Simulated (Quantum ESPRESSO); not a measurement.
Set up this calculation in Quantum ESPRESSO 7.5, as the native input.

```
Task                : single point
Functional          : PBE
Potentials or basis : SSSP 1.3 efficiency PBE
Cutoff              : 816 eV
Density cutoff      : 5987 eV
k mesh              : 9 × 9 × 9
Occupations         : fermi-dirac, width 0.05 eV
Spin                : no spin polarisation
Mixing beta         : 0.5
Most SCF iterations : 120
SCF threshold       : 6e-10 Ry
```

MoSe2:

```
Mo Se
1.0
     1.66007    0.95844    6.85979
    -1.66007    0.95844    6.85979
     0.00000   -1.91688    6.85979
Mo Se
1 2
Direct
  0.66676 0.66676 0.66676
  0.25306 0.25306 0.25306
  0.41384 0.41384 0.41384
```

Measurements of this composition are mostly on another form, of space group No. 194.

These files were run (other wordings do the same):

pw.in

```
&CONTROL
  calculation = 'scf'
  prefix = 'pwscf'
  outdir = './tmp'
  pseudo_dir = './pseudo'
  tprnfor = .true.
  tstress = .true.
  disk_io = 'low'
/
&SYSTEM
  ibrav = 0
  celldm(1) = 8
  nat = 3
  ntyp = 2
  ecutwfc = 60
  ecutrho = 440
  nbnd = 20
  occupations = 'smearing'
  smearing = 'fd'
  degauss = 0.00367493
/
&ELECTRONS
  conv_thr = 6d-10
  electron_maxstep = 120
  mixing_beta = 0.5
/
ATOMIC_SPECIES
Mo    95.9500 Mo_ONCV_PBE-1.0.oncvpsp.upf
Se    78.9710 Se_pbe_v1.uspp.F.UPF
CELL_PARAMETERS alat
  0.3921343432778   0.2263988686475   1.6203896926358
 -0.3921343432778   0.2263988686475   1.6203896926358
  0.0000000000000  -0.4527977372951   1.6203896926358
ATOMIC_POSITIONS crystal
Mo     0.6667599600    0.6667599600    0.6667599600
Se     0.2530624500    0.2530624500    0.2530624500
Se     0.4138445900    0.4138445900    0.4138445900
K_POINTS automatic
9 9 9 0 0 0
```

pp_density.in

```
&INPUTPP
  prefix = 'pwscf'
  outdir = './tmp'
  filplot = 'density.dat'
  plot_num = 0
/
&PLOT
  nfile = 1
  filepp(1) = 'density.dat'
  iflag = 3
  output_format = 6
  fileout = 'density.cube'
/
```

pp_potential.in

```
&INPUTPP
  prefix = 'pwscf'
  outdir = './tmp'
  filplot = 'potential.dat'
  plot_num = 11
/
&PLOT
  nfile = 1
  filepp(1) = 'potential.dat'
  iflag = 3
  output_format = 6
  fileout = 'potential.cube'
/
```

Potentials or basis: SSSP 1.3 efficiency PBE.

Run with:

```console
$ OMP_NUM_THREADS=1 mpirun -n 2 pw.x -nk 2 -in pw.in > pw.out
$ OMP_NUM_THREADS=1 mpirun -n 1 pp.x -in pp_density.in > pp_density.out
$ OMP_NUM_THREADS=1 mpirun -n 1 pp.x -in pp_potential.in > pp_potential.out
```

It gave:

| Property | Result |
| --- | --- |
| Pressure | 1.3 GPa |
| Largest force | 0.219 eV/Å |
| Band gap on the k mesh | 1.18 eV, indirect (least direct gap 1.43 eV) |

Caveat: an odd mesh through Γ misses points on the zone boundary, where band edges often lie.

Wall time 2.3 min on 2 MPI ranks on Intel(R) Xeon(R) 6975P-C (Granite Rapids), on a shared host, peak memory 0.54 GiB a rank.
